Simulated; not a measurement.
## Calculated Na-23 NMR of the central transition for NaCSN

Cell: a computed structure from the Materials Project (it need not be an observed phase), taken as it stands.

```cif
data_NaCSN
_symmetry_space_group_name_H-M 'Pnma'
_symmetry_Int_Tables_number 62
_cell_length_a 14.3504
_cell_length_b 4.1170
_cell_length_c 5.7937
_cell_angle_alpha 90.000
_cell_angle_beta 90.000
_cell_angle_gamma 90.000
loop_
_atom_site_label
_atom_site_type_symbol
_atom_site_symmetry_multiplicity
_atom_site_Wyckoff_symbol
_atom_site_fract_x
_atom_site_fract_y
_atom_site_fract_z
Na Na 4 c 0.6217 0.7500 0.6537
C C 4 c 0.8736 0.7500 0.5592
S S 4 c 0.1775 0.2500 0.1886
N N 4 c 0.4089 0.7500 0.1264
```

One atom of each set is listed.

Level of theory: DFT, PBE, plane waves and PAW, scalar-relativistic, 420 eV cutoff, Γ-centred 2×7×5 k-points, Fermi–Dirac smearing 0.02 eV.

Na-23 has I = 3/2 and Q = 104.0 mb (Pyykkö 2018); at 18.8 T its Larmor frequency is ν₀ = 211.9 MHz. Only the quadrupole interaction is simulated: positions count from each site's isotropic chemical shift, and J coupling is left out, as are shift anisotropy and dipolar coupling, which fast spinning averages.

Simulated pattern of one Na site (fast magic-angle spinning, Gaussian broadening 0.1 kHz):

(offset (kHz), height): (-2.797, 0), (-2.669, 4), (-2.542, 10), (-2.414, 19), (-2.286, 21), (-2.159, 22), (-2.031, 24), (-1.903, 26), (-1.776, 29), (-1.648, 32), (-1.521, 49), (-1.393, 100), (-1.265, 96), (-1.138, 94), (-1.010, 68), (-0.883, 55), (-0.755, 48), (-0.627, 42), (-0.500, 39), (-0.372, 36), (-0.245, 33), (-0.117, 30), (0.011, 11), (0.138, 0)

Q: Which |C_Q| and η does the pattern imply?

A: The pattern spans 2.66 kHz before broadening and its centre of gravity is at -1.18 kHz, which fixes P_Q; the places of the horns and steps fix η. That gives P_Q = 3.16 MHz, |C_Q| = 2.85 MHz and η = 0.84. The sign of C_Q can't be read from the pattern.

The largest force is 0.5 eV/Å, so the atoms aren't at the calculated equilibrium and relaxing them would move these values.

Cost: the run behind this (16 atoms in its input) took 21 s of wall time on one thread of Intel Xeon 6975P-C (Granite Rapids). The command was `dft run input.yaml --threads 1 --pin off --max-ram 2560MiB --backend cpu --events-out ev --progress --plain --runs-dir out`. The host was shared, and the program was a development build.
